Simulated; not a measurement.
ScTaN: convergence with k mesh

Input of the first run (k mesh 3 × 3 × 1); the others differ in this setting and in those tied to it:

File input.yaml:

```yaml
crystal:
  lattice:
    - [3.0850655424, 0.0, 0.0]
    - [-1.5425327712, 2.6717451321, 0.0]
    - [0.0, 0.0, 10.340136]
  atoms:
    - { symbol: Ta, position: [0.328596, 0.657248, 0.248904] }
    - { symbol: Ta, position: [0.669649, 0.336688, 0.747201] }
    - { symbol: Sc, position: [0.021185, -0.005551, -0.00325] }
    - { symbol: Sc, position: [0.004338, -0.018215, 0.4988] }
    - { symbol: "N", position: [0.345919, 0.680209, 0.632758] }
    - { symbol: "N", position: [0.657547, 0.312583, 0.372546] }
hamiltonian:
  xc: pbesol
  pseudopotentials: { kind: paw }
kpoints:
  mp_grid: { grid: [3, 3, 1] }
scf:
  occupations: { method: fermi_dirac, width: 0.1 }
output:
  forces: true
  stress: true
  eigenvalues: true
```

Potentials or basis: built-in PAW.

The run is started by

```console
$ dft run input.yaml --threads 2 --pin off --max-ram 5632MiB --backend cpu --events-out ev --progress --plain --runs-dir out
```

The cell isn't the ideal one: atoms moved at random, drawn with an rms of 0.05 Å.

The cell comes from a database or a generator and needn't be the stable form of this composition.

Hardware: 2 threads of Arm Neoverse V2, on a shared host.

Q: The values tried are 3 × 3 × 1, 4 × 4 × 1, 5 × 5 × 2, 6 × 6 × 2, 7 × 7 × 2, 9 × 9 × 3, 11 × 11 × 3, 14 × 14 × 4, 16 × 16 × 5, loosest first. From which on does the energy stay within 1 meV/atom of the tightest run that finished?

A: From 6 × 6 × 2 on.

```tsv
k mesh	energy less the tightest run, at zero smearing (meV/atom)	pressure (GPa)	largest force (eV/Å)	SCF cycles	CPU time (s)	peak memory (GiB)
3 × 3 × 1	14.82	-3.44	0.935	8	1.9	0.32
4 × 4 × 1	-9.52	-4.17	0.934	8	2.7	0.33
5 × 5 × 2	-4.79	-4.41	1.029	8	6.4	0.35
6 × 6 × 2	0.67	-4.15	1.081	7	8.6	0.38
7 × 7 × 2	-0.64	-4.09	1.084	8	12	0.4
9 × 9 × 3	-0.26	-4.16	1.097	8	29	0.53
11 × 11 × 3	0.11	-4.11	1.092	8	43	0.64
14 × 14 × 4	0.06	-4.12	1.087	8	91	1
16 × 16 × 5	0.00	-4.12	1.090	8	150	1.5
```

Against the tightest run, the pressure stays within 0.1 GPa from 6 × 6 × 2 on; the largest force stays within 0.005 eV/Å from 11 × 11 × 3 on. Meshes of other sizes hit other points, so gaps and Fermi surfaces needn't settle smoothly. The tightest run that finished is the yardstick and may itself not be fully converged.

Caveat, for the tightest run too: the PAW data sets come from PBE, with cores solved anew for the run's functional, which leaves a small shift of forces and pressure. The run has no spin-orbit coupling, so splittings on Ta are missing.
